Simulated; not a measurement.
Varying the input for ZnNi

The reference input for the program (plane-wave DFT with PAW):

```yaml
crystal:
  lattice:
    - [2.7541809127, 0.0, 0.0]
    - [0.0, 2.7541809127, 0.0]
    - [0.0, 0.0, 3.214]
  atoms:
    - { symbol: Zn, position: [0.5, 0.5, 0.5] }
    - { symbol: Ni, position: [0.0, 0.0, 0.0] }
basis:
  ecutwfc: 420
kpoints:
  mp_grid: { grid: [6, 6, 4] }
hamiltonian:
  xc: pbe
scf:
  occupations: { method: gaussian, width: 0.1 }
output:
  forces: true
  stress: true
  eigenvalues: true
```

Command:

```bash
dft run input.yaml --threads 1 --pin off --max-ram 1331MiB --backend cpu --events-out ev --progress --plain --runs-dir out
```

The run converges in 6 SCF iterations on 30 irreducible k-points: pressure -1.54 GPa, no gap.

Settings here are deliberately varied, not converged. Each trial's input is given as a difference from the reference's; energies are extrapolated to zero smearing where there is one, and pressure is positive in compression. Charged cells sit in a uniform background, and their pressures hang on that convention.

Trial 1:

```diff
 hamiltonian:
+  hubbard: { sites: [{ species: Zn, l: d, u_eff: 6.7 }] }
 scf:
-  occupations: { method: gaussian, width: 0.1 }
+  occupations: { method: methfessel_paxton, width: 0.21 }
```

The run converges in 9 SCF iterations on 30 irreducible k-points: pressure -0.44 GPa, no gap. It warns that the count of filled bands differs between k-points. Under a U the state reached may not be the lowest.

Trial 2 (volume scaled):

```diff
 crystal:
   lattice:
-    - [2.7541809127, 0.0, 0.0]
-    - [0.0, 2.7541809127, 0.0]
-    - [0.0, 0.0, 3.214]
+    - [2.4512569414, 0.0, 0.0]
+    - [0.0, 2.4512569414, 0.0]
+    - [0.0, 0.0, 2.8605019276]
   atoms:
-    - { symbol: Ni, position: [0.0, 0.0, 0.0] }
+    - { symbol: Ni, position: [0.0, 0.0, 0.0], spin: 3.0 }
 basis:
-  ecutwfc: 420
+  ecutwfc: 290
 scf:
+  lower_state_search: "off"
+  mixing: { beta: 0.21 }
+  initial_density: { chi_scale: 0, normalization: atom }
+  max_iter: 82
 output:
+  populations: true
+magnetization:
+  spin_polarized: true
+  magnetic_field: 1
```

The run converges in 25 SCF iterations on 30 irreducible k-points: pressure 115 GPa, no gap, cell moment 0.00 μB (in the typed magnetic field). It warns that the cutoff lies under the recommended one, 420 eV for these potentials; that the starting moments were lost.

Trial 3:

```diff
 crystal:
+  symmetry: { detect: true }
 basis:
-  ecutwfc: 420
+  ecutwfc: "23 Ry"
 kpoints:
-  mp_grid: { grid: [6, 6, 4] }
+  mp_grid: { grid: [2, 2, 2] }
 scf:
+  max_iter: 300
```

The run converges in 9 SCF iterations on 6 irreducible k-points: energy 590 meV per atom above the reference, pressure 5.67 GPa, no gap. It warns that the cutoff lies under the recommended one, 420 eV for these potentials.

Trial 4:

```diff
 basis:
+  ecutrho_ratio: 2
 hamiltonian:
-  xc: pbe
+  xc: blyp
 scf:
+  mixing: { algorithm: msr1, beta: 0.48, ndim: 6 }
+  initial_density: { chi_scale: 0, normalization: atom }
+  max_iter: 84
```

The run converges in 10 SCF iterations on 30 irreducible k-points: pressure 7.11 GPa, no gap. It warns that the density cutoff lies under the recommended one.

Trial 5:

```diff
+total_charge: 0.25
 basis:
+  ecutrho_ratio: 3
 hamiltonian:
+  dispersion: d3bj
 scf:
-  occupations: { method: gaussian, width: 0.1 }
+  occupations: { method: fermi_dirac, width: 0.24 }
```

The run converges in 7 SCF iterations on 30 irreducible k-points: pressure -1.44 GPa (with the neutralising background of the charged cell), no gap. It warns that the density cutoff lies under the recommended one.

Trial 6:

```diff
 basis:
-  ecutwfc: 420
+  ecutwfc: 310
 hamiltonian:
-  xc: pbe
+  xc: revpbe
+  hubbard: { sites: [{ species: Ni, l: d, u_eff: 7.7 }] }
 scf:
-  occupations: { method: gaussian, width: 0.1 }
+  occupations: { method: tetrahedron_uncorrected }
```

The run converges in 10 SCF iterations on 30 irreducible k-points: pressure 4.01 GPa, no gap. It warns that the printed bands weren't solved further after the SCF; that the cutoff lies under the recommended one, 420 eV for these potentials; that the count of filled bands differs between k-points.

Trial 7:

```diff
 basis:
-  ecutwfc: 420
+  ecutwfc: 300
+  ecutrho_ratio: 6
 kpoints:
-  mp_grid: { grid: [6, 6, 4] }
+  mp_grid: { grid: [2, 2, 2] }
 hamiltonian:
+  hubbard: { sites: [{ species: Zn, l: d, u_eff: 1.8 }] }
+  dispersion: d3bjatm
 scf:
+  max_iter: 100
 output:
+  populations: true
+magnetization:
+  spin_polarized: true
+efield:
+  axis: 4
+  amplitude: 0.1
```

The program refuses the input:

```text
Error: invalid value for `efield.axis`: must be in [1, 3]; got 4
```

Next try, with these keys changed back:

```diff
-efield:
-  axis: 4
-  amplitude: 0.1
```

The run converges in 14 SCF iterations on 6 irreducible k-points: pressure 2.60 GPa, no gap, cell moment 0.96 μB. It warns that the cutoff lies under the recommended one, 420 eV for these potentials; that the count of filled bands differs between k-points; that no starting moments were given.

Trial 8:

```diff
 basis:
-  ecutwfc: 420
+  ecutwfc: 280
 scf:
+  n_extra_bands: 3
```

The run converges in 7 SCF iterations on 30 irreducible k-points: energy 511 meV per atom above the reference, pressure 1.02 GPa, no gap. It warns that the cutoff lies under the recommended one, 420 eV for these potentials.

Trial 9 (volume scaled):

```diff
 crystal:
   lattice:
-    - [2.7541809127, 0.0, 0.0]
-    - [0.0, 2.7541809127, 0.0]
-    - [0.0, 0.0, 3.214]
+    - [2.56100925, 0.0, 0.0]
+    - [0.0, 2.56100925, 0.0]
+    - [0.0, 0.0, 2.9885777262]
 basis:
-  ecutwfc: 420
+  ecutwfc: 350
 kpoints:
-  mp_grid: { grid: [6, 6, 4] }
+  mp_grid: { kspacing: 1.4 }
 scf:
+  lower_state_search: standard
 output:
+  optics: { e_range: [0, 10], sigma: 0.2 }
```

The run converges in 13 SCF iterations on 6 irreducible k-points: energy 880 meV per atom above the reference, pressure 60.96 GPa, no gap. It warns that the cutoff lies under the recommended one, 420 eV for these potentials; that optics were asked on partly filled bands.

Trial 10:

```diff
+total_charge: 2
 hamiltonian:
+  hubbard: { sites: [{ species: Zn, l: d, u_eff: 2.2 }] }
```

The run converges in 14 SCF iterations on 30 irreducible k-points: pressure 53.08 GPa (with the neutralising background of the charged cell), no gap. It warns that the count of filled bands differs between k-points.

Wall times with 2 atoms in the input, where recorded: PBE single point (5 runs), 0.89 to 9.3 s each; PBE+D3(BJ) single point, 3 s; BLYP single point, 3.5 s; PBE+D3(BJ)+ATM+U single point, 3.5 s; revPBE+U single point, 3.7 s; PBE+U single point (2 runs), 4.1 to 5.2 s each. They ran on one thread (processor not recorded). This isn't a like-for-like benchmark. The program was a development build.
